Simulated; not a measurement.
## Competing spin states in FeNi2S4

```
Fe Ni S
1.0
     0.00000    4.73250    4.73250
     4.73250    0.00000    4.73250
     4.73250    4.73250    0.00000
Fe Ni S
2 4 8
Direct
  0.75000 0.75000 0.75000
  0.50000 0.50000 0.50000
  0.12500 0.12500 0.12500
  0.62500 0.12500 0.12500
  0.12500 0.12500 0.62500
  0.12500 0.62500 0.12500
  0.88400 0.88400 0.88400
  0.90200 0.36600 0.36600
  0.88400 0.88400 0.34800
  0.36600 0.90200 0.36600
  0.34800 0.88400 0.88400
  0.36600 0.36600 0.36600
  0.88400 0.34800 0.88400
  0.36600 0.36600 0.90200
```

All energies were calculated with an electronic-structure code (r2SCAN; 500 eV; 5×5×5 Γ-centred mesh; fermi-dirac occupations of width 0.050 eV). The atoms are fixed and numbered as listed; spin is collinear, without spin-orbit coupling.

Different starts of the self-consistent cycle ended in different solutions. Their moments in μB:

```
state   Fe1    Fe2    Ni3    Ni4    Ni5    Ni6  other atoms together  size of the net moment a cell
    A  2.98   2.98  -0.76  -0.76  -0.76  -0.76                 -0.04                           3.40
    B  2.71  -2.71   0.61   0.61  -0.61  -0.61                  0.00                           0.00
    C  0.00   0.00   0.00   0.00   0.00   0.00                  0.00                           0.00
```

Site moments are taken in small spheres that don't touch (radius about 0.4 of the atom's shortest bond), so those of the magnetic atoms read low, and they needn't add up to the net moment. State C was run without spin polarisation.

Q: Rank the states by energy at zero smearing.

A: State A (antiparallel, not compensated) is lowest; B (antiparallel, compensated) lies 62 meV above it, C (without moments) lies 137 meV above it, all counted an atom of the cell.

Q: Which states have a gap on the mesh, and what pressure does each exert on this cell?

A: A: no gap, 5.5 GPa; B: no gap, 3.6 GPa; C: no gap, -4.2 GPa (positive in compression). Moments take up room: without them the pressure is lower, so that state wants a smaller cell.

Q: What does magnetism gain here?

A: 137 meV an atom of the cell against state C, which has none. In a metal like this the level decides whether moments form at all, so this is no ordering energy.

Of 5 runs begun from atoms with typed moments, each in a different pattern, 4 ended in state A: one start isn't enough to call a state the ground state.

The cell is that of a Crystallography Open Database entry, unchanged.

Caveats: only orders that fit this cell and collinear spins were tried, so the true order may need a larger cell or canted moments; atoms and cell are not relaxed, and each state would relax in its own way; semilocal functionals without U often misplace the states of 3d oxides, halides and chalcogenides; a gapless lowest state in a 3d oxide, halide or chalcogenide is often a failure of the level, in order as well as gap; r2SCAN overestimates the moments and magnetic energies of itinerant metals, and can make a paramagnetic metal magnetic; the k mesh is coarse, so differences of a few meV are uncertain where a state is a metal; at this level the entry's cell stands at +5 GPa (positive in compression); one start a pattern, so a lower state of the same pattern may exist; the nearest magnetic atoms form triangles, which frustrates antiparallel coupling, so the true order may be non-collinear or need another cell.
